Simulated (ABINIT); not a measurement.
Cr in ABINIT: the effect of starting spin order

Cr:

```
CELL_PARAMETERS angstrom
2.71400 0.00000 0.00000
-1.35700 2.35039 0.00000
0.00000 0.00000 4.41000
ATOMIC_POSITIONS crystal
Cr 0.66667 0.33333 0.75000
Cr 0.33333 0.66667 0.25000
```

This isn't the form of Cr at room conditions, which is bcc.

Alike in all runs:

```yaml
Program: ABINIT 10.8.3 (patched build)
Task: single point
Functional: PBE
Potentials_or_basis: JTH PAW PBE v2.0
Cutoff: 626 eV
k_mesh: 11 × 11 × 6
Occupations: fermi-dirac, width 0.05 eV
```

```tsv
starting spin order	energy over the lowest run (meV/atom)	pressure (GPa)	final net moment (μB)	final largest site moment (μB)
non-magnetic	?	?	?	?
ferromagnetic start	0.0	-25.4	1.71	0.75
ferromagnetic start, larger moments	0.0	-25.4	1.71	0.75
antiferromagnetic start	10.3	-13.3	0.00	1.87
ferrimagnetic start	10.3	-13.3	0.00	1.87
```

What does the run with starting spin order non-magnetic give?

Energy over the lowest run 12.1 meV/atom; pressure -27.5 GPa; final net moment 0.00 μB; final largest site moment 0.00 μB.

Caveats: the moment fell far below its start of 5 μB, so a state of higher moment may lie lower in energy (some runs).

Cost: 5 timed runs behind this (PBE single point; inputs of 2 atoms) took 36 s to 5.6 min of wall time each (median 93 s), on one thread of Intel Xeon 6975P-C (Granite Rapids). Launch command: `abinit run.abi > log 2>&1`. The hosts were shared with other jobs.
